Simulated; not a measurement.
# CsH: all-electron results

```
Cs H
1.0
     0.00000    3.18800    3.18800
     3.18800    0.00000    3.18800
     3.18800    3.18800    0.00000
Cs H
1 1
Direct
  0.00000 0.00000 0.00000
  0.50000 0.50000 0.50000
```

Atom numbers follow the list: Cs1, H2.

The cell is COD entry 9008622, as deposited and not checked against the literature; nothing was relaxed.

Spin–orbit coupling is left out, though it moves levels of the heavy atoms by tenths of an eV or more.

Methods: DFT, PBEsol, all-electron LAPW, scalar-relativistic; DFT, PBEsol, PAW with the program's default frozen-core files, scalar-relativistic.

For LAPW: a Γ-centred 8×8×8 k mesh, Fermi–Dirac smearing of 0.03 eV, basis error target 0.5 meV/atom, no spin polarisation. PAW takes a cutoff of 420 eV at this cell (files made with PBE, cores remade for this functional). The runs share mesh, smearing and spin set-up. Values come from LAPW unless marked.

```
Bader charges (from the PAW run) : Cs1 +0.73, H2 -0.73 e
Volume per atom                  : 218.7 bohr³
```

Question: Give the computed value. Pressure at this cell.

Answer: -0.52 GPa.

Question: Give the computed value. Band gap.

Answer: 2.15 eV, direct at L (0.5, 0.5, 0.5).

Question: Predict this quantity. Löwdin charges (with 0.08 e of the cell spilling out of the atomic basis, so their sizes and signs hang on that basis).

Answer: Cs1 0.69, H2 -0.62 e.

Of two timed runs behind this (inputs of 2 atoms), the shorter took 8 s of wall time and the longer 9.8 s, on one thread of Arm Neoverse V2. Launch command: `dft run input.yaml --threads 1 --pin off --max-ram 3072MiB --backend cpu --events-out ev --progress --plain --runs-dir out`. The hosts were shared, and the program was a development build.
